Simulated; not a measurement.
A field-response calculation (clamped ions) on Bi2Te2Se (R-3m) from a database structure (a PAW code, r2SCAN). The cell was relaxed beforehand with r2SCAN+rVV10.

```yaml
crystal:
  lattice:
    - [2.1516578349, 1.2422602302, 10.2731882338]
    - [-2.1516578349, 1.2422602302, 10.2731882338]
    - [0.0, -2.4845204604, 10.2731882338]
  atoms:
    - { symbol: Bi, position: [0.6067551317, 0.6067551317, 0.6067551317] }
    - { symbol: Bi, position: [0.3932448683, 0.3932448683, 0.3932448683] }
    - { symbol: Te, position: [0.2164418713, 0.2164418713, 0.2164418713] }
    - { symbol: Te, position: [0.7835581287, 0.7835581287, 0.7835581287] }
    - { symbol: Se, position: [0.0, 0.0, 0.0] }
kpoints:
  mp_grid: { grid: [6, 6, 6] }
hamiltonian:
  xc: r2scan
scf:
  occupations: { method: fixed }
dielectric: {}
```

Command: `dft run input.yaml --threads 4 --pin off --max-ram 5529MiB --backend cpu --events-out ev --progress --plain --runs-dir out`. It ended after 4 min on 4 threads of Arm Neoverse V2 (shared host), load about 0.3 per core; peak host memory 4.9 GiB.

The job was stopped at its time limit. The log, abridged, up to there:
```
Functional definition: r2SCAN
Crystal: 5 atoms, lattice volume = 164.756 Å³
Basis set: ecut = 500 eV, 4201 PW (Γ)
Bands: 47, of which v1, the nominal top of the filled ones, is band 39 counted from 1 (38 counted from 0)
Symmetry: 12 space group operations
k-points: 68 of 216 (irreducible under 2 space group operations, time reversal used)
preconditioner: auto → Resta (q_TF=auto, 2.409 Å⁻¹)  ε∞=3.8  [ℏωp=15.3 eV]
SCF iter   1: HF=-44291.568280 eV  Δρ=3.75e-3  dr2=3.29e-2
SCF iter   2: HF=-44291.580734 eV  Δρ=1.98e-3  dr2=7.49e-3
SCF iter   3: HF=-44291.581553 eV  Δρ=6.88e-4  dr2=1.72e-3
SCF iter   4: HF=-44291.581609 eV  Δρ=3.14e-4  dr2=2.96e-4
SCF iter   5: HF=-44291.581642 eV  Δρ=1.11e-4  dr2=2.44e-5
SCF iter   6: HF=-44291.581646 eV  Δρ=3.13e-5  dr2=1.75e-6
SCF iter   7: HF=-44291.581644 eV  Δρ=6.65e-6  dr2=9.45e-8
SCF iter   8: HF=-44291.581644 eV  Δρ=1.70e-6  dr2=4.03e-9
SCF iter   9: HF=-44291.581644 eV  Δρ=3.58e-7  dr2=2.15e-10
SCF iter  10: HF=-44291.581644 eV  Δρ=7.61e-8  dr2=1.68e-11
SCF 1 converged in 10 iterations: F = -44291.581644 eV  dr2 = 1.68e-11
NSCF: frozen V_eff on 5 k-points
DFPT response loops at Γ: preconditioner auto → Resta (q_TF=auto, 2.409 Å⁻¹)  ε∞=10.6 (no band partly filled) […]
```

Question: Where did the run stand, and what was left?

Answer: The ground state had converged, and the run stood in the linear-response loops, which solve one problem for each independent perturbation on the whole mesh.

No spin polarisation and no zero-point or thermal motion.
